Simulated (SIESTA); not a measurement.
Crystal: NbRu.

```
Ru Nb
1.0
     3.00000    0.00000    0.00000
     0.00000    3.00000    0.00000
     0.00000    0.00000    3.38000
Ru Nb
1 1
Direct
  0.50000 0.50000 0.50000
  0.00000 0.00000 0.00000
```

```yaml
Program: SIESTA 5.4.2
Task: single point
Functional: PBE
Potentials_or_basis: PseudoDojo 0.4 standard (PBE files)
Basis: DZP (energy shift 0.002 Ry; radii capped at 9.5 bohr)
Grid_cutoff: 800 Ry
Energy_shift: 0.002 Ry
k_mesh: 9 × 9 × 8
Occupations: fermi-dirac, width 0.05 eV
Spin: no spin polarisation
```

On this cell: pressure 14.4 GPa; largest force under 0.003 eV/Å; band gap on the k mesh none (metal or under the smearing width).

The same run follows on a disturbed copy (atoms moved at random, drawn with an rms of 0.05 Å):

```
CELL_PARAMETERS angstrom
3.00000 0.00000 0.00000
0.00000 3.00000 0.00000
0.00000 0.00000 3.38000
ATOMIC_POSITIONS crystal
Ru 0.49761 0.51163 0.51026
Nb 0.98821 0.99685 0.99057
```

Task: What changes?

Result: The energy (extrapolated to zero smearing) moves by +11.2 meV/atom; pressure 15.1 GPa; largest force 0.539 eV/Å; band gap on the k mesh none (metal or under the smearing width).

Forces in eV/Å, atoms in the order of the input:
```
Ru  -0.185 -0.283 -0.419
Nb   0.186  0.284  0.419
```

Stress tensor (GPa, compression positive):
```
16.00  0.07  0.12
 0.07 15.80  0.17
 0.12  0.17 13.64
```

Caveats: semicore shells carry a single zeta, which can move pressures by several GPa and volumes by a few percent; the basis of atomic orbitals isn't converged, which shifts pressures, moduli and gaps.

Run times: two timed runs behind this (PBE single point; inputs of 2 atoms) needed 2.1 min of wall time each, on one thread of Arm Neoverse V2. Launch command: `siesta NbRu.fdf > NbRu.out 2>&1`. The hosts were shared with other jobs.
